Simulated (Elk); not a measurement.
CaS (Oldhamite), 2 atoms in the cell. It takes space group Fm-3m (No. 225, cubic). The conventional cell has a = 5.686 Å, b = 5.686 Å, c = 5.686 Å, α = 90.00°, β = 90.00°, γ = 90.00°. Ca (site symmetry m-3m) is surrounded by 6 S at 2.84 Å. S (site symmetry m-3m) has 6 Ca at 2.84 Å as nearest neighbours. 

| Property | Result |
| --- | --- |
| Program | Elk 11.2.3 (patched build) |
| Task | band structure |
| Functional | TB-mBJ |
| Potentials or basis | APW+lo |
| rgkmax | 8 |
| k mesh | 8 × 8 × 8 |
| Occupations | fermi-dirac, width 0.05 eV |
| Spin | no spin polarisation |
| Band path | G-X-W-K-G-L-U-W-L-K |
| Local orbitals added to the species files | ["Ca d", "S d"] |
| tasks | [0, 21] |
| Muffin-tin radii | Ca 2.4, S 2.2 bohr |
| gmaxvr | 14 |
| lmaxapw | 9 |
| lmaxo | 8 |
| nrmtscf | 1.5 |
| nempty | 8 |
| epsengy | 1e-05 |
| maxscl | 120 |
| mixtype | 1 |
| beta0 | 0.15 |
| metagga | yes |

Potentials or basis: APW+lo.

Run with:

```console
$ OMP_NUM_THREADS=4 elk
```

Hardware: 4 threads of Arm Neoverse V1, with other jobs on the host.

Q: Estimate the wall time of this run.

A: Wall time 28 s on 4 threads of Arm Neoverse V1, with other jobs on the host, peak memory 0.21 GiB. Counts: scf iterations 19, k points 29, basis 262.
